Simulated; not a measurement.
Mo2N:

```
Mo N
1.0
     1.44078    0.83184    5.00210
    -1.44078    0.83184    5.00210
     0.00000   -1.66367    5.00210
Mo N
2 1
Direct
  0.75711 0.75711 0.75711
  0.24289 0.24289 0.24289
  0.00000 0.00000 0.00000
```

The cell comes from a database or a generator and needn't be the stable form of this composition.

Base run:

| Property | Result |
| --- | --- |
| Program | unnamed code |
| Functional | PBEsol |
| Potentials or basis | all-electron LAPW, scalar-relativistic |
| Cutoff | 311 eV (chosen from the basis error) |
| Basis error allowed | 0.002 eV/atom |
| k mesh | 11 × 11 × 11 |
| Occupations | fermi-dirac, width 0.05 eV |
| Spin | no spin polarisation |
| Hubbard terms | Mo d U = 4 eV |

Its results: band gap on the k mesh none (metal or under the smearing width); pressure -6.2 GPa; largest force 0.226 eV/Å.

Q: After a change of settings the same cell gave: band gap on the k mesh none (metal or under the smearing width); pressure -0.9 GPa; largest force 0.458 eV/Å. Which change was it?
A. hubbard terms from Mo d U = 4 eV to none
B. hubbard terms from Mo d U = 4 eV to Mo d U = 8 eV
C. hubbard terms from Mo d U = 4 eV to Mo d U = 2 eV

A: B.

Caveats: U is the effective U less J, on atomic orbitals that reach past the spheres; U without spin polarisation on a metal has little footing.

Timing: 5 timed runs behind this (inputs of 3 atoms) took 40 to 59 s of wall time each (median 48 s), on 2 threads of Arm Neoverse V1. Launch command: `dft run input.yaml --threads 2 --pin off --max-ram 8192MiB --backend cpu --events-out ev --progress --plain --runs-dir out`. The hosts were shared, so the times are rough. The program was a development build.
